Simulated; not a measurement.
## GaIr: from pressures at one cell to lattice constants

```
CELL_PARAMETERS angstrom
3.02850 0.00000 0.00000
0.00000 3.02850 0.00000
0.00000 0.00000 3.02850
ATOMIC_POSITIONS crystal
Ga 0.00000 0.00000 0.00000
Ir 0.50000 0.50000 0.50000
```

Structure from Materials Project entry mp-11388 (possibly hypothetical), not relaxed further.

No spin–orbit coupling, which matters for the heavy atoms here.

All-electron LAPW, scalar-relativistic.

Settings: a Γ-centred 12×12×12 k mesh, Fermi–Dirac smearing of 0.08 eV, basis error target 1 meV/atom, no spin polarisation.

With PBEsol, a Birch–Murnaghan fit over five volumes gives V0 = 13.77 Å³/atom, B0 = 242.6 GPa and B0′ = 4.96. At the listed cell (13.89 Å³/atom) the functionals give these pressures:

| functional | P (GPa) |
| --- | --- |
| PBEsol | -1.97 |
| LDA | -7.10 |
| r²SCAN | -0.59 |
| PBE | 6.56 |

(1) Taking the stiffness at this cell, B = B0 + B0′P = 232.8 GPa, to hold for all functionals, estimate each one's zero-pressure volume for this shape.

(2) A second r²SCAN run at V/V(cell) = 1.04 gives -9.17 GPa. Use both r²SCAN points to improve its estimate.

(3) A second PBE run at V/V(cell) = 1.04 gives -2.30 GPa. Use both PBE points to improve its estimate.

Results:

(1) Murnaghan's form from the cell, V0 = V (1 − B0′P/B)^(−1/B0′), gives LDA 13.50, r²SCAN 13.85, PBE 14.32 Å³/atom, against 13.77 for PBEsol; in length, LDA -0.7 %, r²SCAN +0.2 %, PBE +1.3 % from PBEsol. Each functional's own stiffness differs, by 20 to 30 % at times, and the shifts of volume are uncertain by as much.

(2) The mean modulus over that step is −ΔP/Δln V = 219 GPa. A Murnaghan curve with the same B0′ through both points has B0 = 244 GPa and V0 = 13.85 Å³/atom, which confirms the first estimate of 13.85.

(3) The mean modulus over that step is −ΔP/Δln V = 226 GPa. A Murnaghan curve with the same B0′ through both points has B0 = 216 GPa and V0 = 14.29 Å³/atom, which confirms the first estimate of 14.32.

Run times: 10 timed runs behind this (inputs of 2 atoms) took 18 to 44 s of wall time each (median 27 s), on one thread of Arm Neoverse V1 (where recorded). Launch command: `dft run input.yaml --threads 1 --pin off --max-ram 2048MiB --backend cpu --events-out ev --progress --plain --runs-dir out`. Some hosts were shared, and the program was a development build.
